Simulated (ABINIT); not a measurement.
# SiO2 (P3_221) in ABINIT: equation of state

How stiff is SiO2 in PBE, and what volume does it want? The cell is scaled to several volumes.

Program: ABINIT 10.8.3 (patched build). These are calculated values, not measurements. Logs are shortened: lines on timing, memory, paths and dates and some standing lists are left out, and cuts for length are marked. The log counts tension as positive stress, the text compression.

## (1) Starting point

The structure is trigonal, space group P3_221 (No. 154). Conventional cell: a = 4.917 Å, b = 4.917 Å, c = 5.432 Å, α = 90.00°, β = 90.00°, γ = 120.00°. Si (site symmetry 2) has 4 O at 1.61 to 1.62 Å as nearest neighbours. O (site symmetry 1) is surrounded by 2 Si at 1.61 to 1.62 Å.

The cell comes from a database or a generator and needn't be the stable form of this composition.

## (2) Equation of state, PBE

Contents of run.abi:

```
ndtset 7
getwfk -1
scalecart1 3*0.9795861087
scalecart2 3*0.9864848297
scalecart3 3*0.9932883884
scalecart4 3*1.0000000000
scalecart5 3*1.0066227096
scalecart6 3*1.0131594038
scalecart7 3*1.0196128224

pp_dirpath "./"
pseudos "Si.GGA_PBE-JTH.xml, O.GGA_PBE-JTH.xml"

acell 3*1.0
rprim
     9.2909477319     0.0000000000     0.0000000000
    -4.6454738659     8.0461967611     0.0000000000
     0.0000000000     0.0000000000    10.2642841343
ntypat 2
znucl 14 8
natom 9
typat 1 1 1 2 2 2 2 2 2
xred
     0.4687982300     0.0000000000     0.6666666667
     0.5312017700     0.5312017700     0.0000000000
     0.0000000000     0.4687982300     0.3333333333
     0.7314397900     0.1445383600     0.4521804000
     0.8554616400     0.5869014300     0.1188470667
     0.4130985700     0.2685602100     0.7855137333
     0.2685602100     0.4130985700     0.2144862667
     0.5869014300     0.8554616400     0.8811529333
     0.1445383600     0.7314397900     0.5478196000

ecut 625.861884 eV
pawecutdg 45.0
pawxcdev 0
pawovlp 30

kptopt 1
ngkpt 6 6 5
nshiftk 1
shiftk 0.0 0.0 0.0

ixc 11

nband 30
occopt 3
tsmear 0.00183747

nstep 100
tolvrs 1.0e-9

iomode 3
prtwf 1
prtden 0
prteig 0
prtebands 0
enunit 2
```

Potentials or basis: JTH PAW PBE v2.0.

On the command line:

```sh
$ abinit run.abi > log 2>&1
```

run.abo:

```text
.Version 10.8.3 of ABINIT
 DATASET    1 : space group P3_2 2 1 (#154); Bravais hP (primitive hexag.)
================================================================================
 Values of the parameters that define the memory need for DATASET  1.
     intxc =       0    ionmov =       0      iscf =      17    lmnmax =       8
     lnmax =       4     mgfft =      45  mpssoang =       2    mqgrid =    3037
     natom =       9  nloc_mem =       2    nspden =       1   nspinor =       1
    nsppol =       1      nsym =       6    n1xccc =       1    ntypat =       2
    occopt =       3   xclevel =       2
       mpw =        3812          nfft =       72000          nkpt =          27
 PAW method is used; the additional fine FFT grid is defined by:
   mgfftf=        64    nfftf =    230400
================================================================================
================================================================================
[... 71 lines left out ...]
 DATASET    7 : space group P3_2 2 1 (#154); Bravais hP (primitive hexag.)
================================================================================
 Values of the parameters that define the memory need for DATASET  7.
     intxc =       0    ionmov =       0      iscf =      17    lmnmax =       8
     lnmax =       4     mgfft =      48  mpssoang =       2    mqgrid =    3161
     natom =       9  nloc_mem =       2    nspden =       1   nspinor =       1
    nsppol =       1      nsym =       6    n1xccc =       1    ntypat =       2
    occopt =       3   xclevel =       2
       mpw =        4311          nfft =       97200          nkpt =          27
 PAW method is used; the additional fine FFT grid is defined by:
   mgfftf=        64    nfftf =    230400
================================================================================
================================================================================

--------------------------------------------------------------------------------
------------- Echo of variables that govern the present computation ------------
--------------------------------------------------------------------------------
 -outvars: echo values of preprocessed input variables --------
            acell      1.0000000000E+00  1.0000000000E+00  1.0000000000E+00 Bohr
              amu      2.80855000E+01  1.59994000E+01
             ecut      2.30000000E+01 Hartree
           enunit           2
           getwfk          -1
              ixc          11
           jdtset        1    2    3    4    5    6    7
         kptrlatt        6    0    0      0    6    0      0    0    5
          kptrlen1     5.02737508E+01
          kptrlen2     5.06278029E+01
          kptrlen3     5.09769712E+01
          kptrlen4     5.13214207E+01
          kptrlen5     5.16613075E+01
          kptrlen6     5.19967800E+01
          kptrlen7     5.23279786E+01
            natom           9
            nband          30
           ndtset           7
[... 185 lines left out ...]

 chkinp: Checking input parameters for consistency, jdtset=   2.
[... 52 lines left out ...]
- pspini: atom type   2  psp file is ./O.GGA_PBE-JTH.xml
 Pseudopotential format is: paw10
 basis_size (lnmax)=  4 (lmn_size=  8), orbitals=   0   0   1   1
 Spheres core radius: rc_sph= 1.41465230
 Shapefunction is SIN type: shapef(r)=[sin(pi*r/rshp)/(pi*r/rshp)]**2
 Radius for shape functions =  1.20231231
 Compensation charge density is not taken into account in XC energy/potential

   2.00391564E+03                                ecore*ucvol(ha*bohr**3)
--------------------------------------------------------------------------------

================================================================================

--- !BeginCycle
iteration_state: {dtset: 1, }
solver: {iscf: 17, nstep: 100, nline: 4, wfoptalg: 10, }
tolerances: {tolvrs: 1.00E-09, }
...
[... 1846 lines left out ...]
-Cartesian components of stress tensor (GPa)         [Pressure= -6.6639E+00 GPa]
- sigma(1 1)=  6.53641022E+00  sigma(3 2)=  0.00000000E+00
- sigma(2 2)=  6.53641022E+00  sigma(3 1)=  0.00000000E+00
- sigma(3 3)=  6.91876568E+00  sigma(2 1)= -5.94411113E-10

== END DATASET(S) ==============================================================
================================================================================

 -outvars: echo values of variables after computation  --------
            acell      1.0000000000E+00  1.0000000000E+00  1.0000000000E+00 Bohr
           etotal1    -1.0930489715E+02
           etotal2    -1.0931275949E+02
           etotal3    -1.0931809106E+02
           etotal4    -1.0932113535E+02
           etotal5    -1.0932211313E+02
           etotal6    -1.0932121667E+02
           etotal7    -1.0931863281E+02
            fcart1     5.2127427372E-05 -3.2372038497E-16 -3.8548979658E-19
                      -2.6063713686E-05 -4.5143676337E-05 -3.8549410577E-19
                      -2.6063713686E-05  4.5143676338E-05 -3.8549410577E-19
                       6.7525307143E-03 -1.3280274269E-02 -8.5184285475E-03
                       8.1247895292E-03  1.2488000273E-02 -8.5184285475E-03
                      -1.4877320244E-02  7.9227399629E-04 -8.5184285475E-03
                       8.1247895292E-03 -1.2488000273E-02  8.5184285475E-03
                       6.7525307143E-03  1.3280274269E-02  8.5184285475E-03
                      -1.4877320244E-02 -7.9227399610E-04  8.5184285475E-03
            fcart2     2.7333907401E-04 -1.6983720674E-15 -2.8919546694E-19
[... 136 lines left out ...]
                       3.2834980660E+00  6.2352329531E-01  2.4883949524E+00
                       2.7995207270E+00  2.5318310908E+00  6.5402755360E-01
                       1.3888663674E+00  1.1585405226E+00  4.3227623512E+00
                       3.0889234020E-01  1.7820638179E+00  1.1803398452E+00
                       7.9286967923E-01  3.6903716134E+00  4.8490746427E+00
                      -1.1017620194E+00  3.1553543861E+00  3.0147072440E+00
           xangst7     2.3500786727E+00  0.0000000000E+00  3.6921031651E+00
                       1.3314533532E+00  2.3061448556E+00  1.0247644858E-16
                      -1.1750393364E+00  2.0352278315E+00  1.8460515826E+00
                       3.3044126303E+00  6.2749488835E-01  2.5042450291E+00
                       2.8173525499E+00  2.5479578382E+00  6.5819344651E-01
                       1.3977128885E+00  1.1659199605E+00  4.3502966117E+00
                       3.1085986038E-01  1.7934148489E+00  1.1878581361E+00
                       7.9791994074E-01  3.7138777988E+00  4.8799613012E+00
                      -1.1087798011E+00  3.1754527266E+00  3.0339097186E+00
             xred      4.6879823000E-01  1.8503717077E-17  6.6666666667E-01
                       5.3120177000E-01  5.3120177000E-01  1.8503717077E-17
                       1.3978382080E-17  4.6879823000E-01  3.3333333333E-01
                       7.3143979000E-01  1.4453836000E-01  4.5218040000E-01
                       8.5546164000E-01  5.8690143000E-01  1.1884706667E-01
                       4.1309857000E-01  2.6856021000E-01  7.8551373333E-01
                       2.6856021000E-01  4.1309857000E-01  2.1448626667E-01
                       5.8690143000E-01  8.5546164000E-01  8.8115293333E-01
                       1.4453836000E-01  7.3143979000E-01  5.4781960000E-01
 Calculation completed.
```

Wall time 15 min (1 thread of AMD EPYC 7R13 (Zen 3), shared host); peak memory 0.25 GiB.

Results:

| Quantity | Value |
| --- | --- |
| Equilibrium volume | 12.89 Å³/atom |
| Bulk modulus at fixed shape and positions | 183 GPa |
| Pressure derivative of the bulk modulus | 4.1 |

Energy against volume, from the lowest point:
| volume (Å³/atom) | energy (meV/atom) |
| --- | --- |
| 11.876 | 52.05 |
| 12.129 | 28.28 |
| 12.381 | 12.16 |
| 12.634 | 2.96 |
| 12.887 | 0.00 |
| 13.139 | 2.71 |
| 13.392 | 10.52 |

Caveat: pressures at fixed basis lie under the slope of the energies; the cell was scaled at fixed shape and fractional positions, which overstates the stiffness of a crystal with free parameters, most of all of layers and chains; the atomic spheres overlap.
